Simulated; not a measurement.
Two inputs for BeTl₂F₄

This input was run with an electronic-structure code:

```yaml
crystal:
  lattice:
    - [7.7238, 0.0, 0.0]
    - [0.0, 5.90226, 0.0]
    - [0.0, 0.0, 10.4499]
  atoms:
    - { symbol: Be, position: [0.2343, 0.25, 0.4195] }
    - { symbol: Be, position: [0.2657, 0.75, 0.9195] }
    - { symbol: Be, position: [0.7343, 0.25, 0.0805] }
    - { symbol: Be, position: [0.7657, 0.75, 0.5805] }
    - { symbol: Tl, position: [0.1679, 0.25, 0.0901] }
    - { symbol: Tl, position: [0.3321, 0.75, 0.5901] }
    - { symbol: Tl, position: [0.6679, 0.25, 0.4099] }
    - { symbol: Tl, position: [0.8321, 0.75, 0.9099] }
    - { symbol: Tl, position: [0.9922, 0.25, 0.6943] }
    - { symbol: Tl, position: [0.5078, 0.75, 0.1943] }
    - { symbol: Tl, position: [0.4922, 0.25, 0.8057] }
    - { symbol: Tl, position: [0.0078, 0.75, 0.3057] }
    - { symbol: F, position: [0.3021, 0.037, 0.3517] }
    - { symbol: F, position: [0.1979, 0.963, 0.8517] }
    - { symbol: F, position: [0.8021, 0.463, 0.1483] }
    - { symbol: F, position: [0.6979, 0.537, 0.6483] }
    - { symbol: F, position: [0.6979, 0.963, 0.6483] }
    - { symbol: F, position: [0.8021, 0.037, 0.1483] }
    - { symbol: F, position: [0.1979, 0.537, 0.8517] }
    - { symbol: F, position: [0.3021, 0.463, 0.3517] }
    - { symbol: F, position: [0.0355, 0.25, 0.4167] }
    - { symbol: F, position: [0.4645, 0.75, 0.9167] }
    - { symbol: F, position: [0.5355, 0.25, 0.0833] }
    - { symbol: F, position: [0.9645, 0.75, 0.5833] }
    - { symbol: F, position: [0.2997, 0.25, 0.5575] }
    - { symbol: F, position: [0.2003, 0.75, 0.0575] }
    - { symbol: F, position: [0.7997, 0.25, 0.9425] }
    - { symbol: F, position: [0.7003, 0.75, 0.4425] }
kpoints:
  mp_grid: { grid: [3, 4, 3] }
scf:
  occupations: { method: cold, width: 0.2 }
  eigensolver: { kind: davidson }
hamiltonian:
  xc: pbe
  pseudopotentials: { kind: paw }
output:
  forces: true
  stress: true
  populations: true
  efg: { quadrupole_moments_barn: { Be: 0.05288 }, contact_densities: true }
total_charge: 1
basis:
  precision: f64
```

It converged. Of its output the block on the nuclei alone is shown, without the SCF iterations, energies, forces and stress (one atom of each set):

```
--- PAW observables at the nuclei: V_zz in 10²¹ V/m², potentials from the cell's mean, atoms counted from 1 ---
  atom   1  Be V_zz =    -0.032497   η = 0.1996   by run symmetry: allowed   C_q = -0.0416 MHz
            electrostatic potential = -243.791910 V   contact ρ = 238.664282 e/Å³
  atom   5  Tl V_zz =    +1.791551   η = 0.4384   by run symmetry: allowed
            electrostatic potential = -17129.092454 V   contact ρ = 15284092.422123 e/Å³
  atom   9  Tl V_zz =    -3.045697   η = 0.8636   by run symmetry: allowed
            electrostatic potential = -17128.949843 V   contact ρ = 15283935.145612 e/Å³
  atom  13  F  V_zz =    +4.490931   η = 0.5178   by run symmetry: allowed
            electrostatic potential = -738.777268 V   contact ρ = 3127.285544 e/Å³
  atom  21  F  V_zz =    +4.844451   η = 0.3133   by run symmetry: allowed
            electrostatic potential = -739.040105 V   contact ρ = 3127.069062 e/Å³
  atom  25  F  V_zz =    +4.058837   η = 0.4820   by run symmetry: allowed
            electrostatic potential = -738.692930 V   contact ρ = 3127.261148 e/Å³
```

**Question.** Can these gradients be trusted, and how do they compare with a run on standard settings?

**Answer.** Not as converged values. Against the standard input the change is `total_charge`: not typed → 1; `scf.eigensolver.kind`: not typed → davidson; `basis.precision`: not typed → f64; `scf.occupations.method`: fermi_dirac → cold; `scf.occupations.width`: 0.02 → 0.2. A site carries the number of its first atom; V_zz in 10²¹ V/m².

| site | V_zz standard | η standard | V_zz here | η here |
| --- | --- | --- | --- | --- |
| Be | -0.022 | 0.86 | -0.032 | 0.20 |
| Tl5 | 1.81 | 0.47 | 1.79 | 0.44 |
| Tl9 | -3.25 | 0.84 | -3.05 | 0.86 |
| F13 | 4.39 | 0.06 | 4.49 | 0.52 |
| F21 | 5.42 | 0.13 | 4.84 | 0.31 |
| F25 | 4.00 | 0.07 | 4.06 | 0.48 |

The largest change of V_zz is on F21, from 5.42 to 4.84. The whole tensor moves most on F13, by 1.30 along its most changed direction. In per cent, |V_zz| changes by -6 on Tl, -11 to +2 on F (all sites that start above 2). Where |V_zz| stays above 0.1, η moves most on F13, from 0.06 to 0.52. The changed cell holds a charge of +1 on a uniform background, so it isn't the neutral crystal. It has an odd number of electrons and no spin polarisation, so the extra carrier is shared by both spins and spread out, where a real one carries spin and can localise. The gap no longer holds the Fermi energy in the changed run, so its gradients also hang on the k-mesh and the smearing. SCF iterations: 8 and 12. In the changed run the smearing of 0.20 eV is wide against a gap of 0.0 eV, so its values aren't converged ones.

On the reference run: The largest force is 0.9 eV/Å, so the atoms aren't at the calculated equilibrium and relaxing them would move these values. Spin–orbit coupling is left out, which by the program's warning shifts gradients at and beside heavy atoms such as Tl by some per cent, and by up to a factor of two.

Time and hardware: of two timed runs behind this (inputs of 28 atoms), the shorter needed 80 s of wall time and the longer 2 min, on one thread of Arm Neoverse V2. Launch command: `dft run input.yaml --threads 1 --pin off --max-ram 3072MiB --backend cpu --events-out ev --progress --plain --runs-dir out`. The hosts were shared, so the times are rough. The program was a development build.
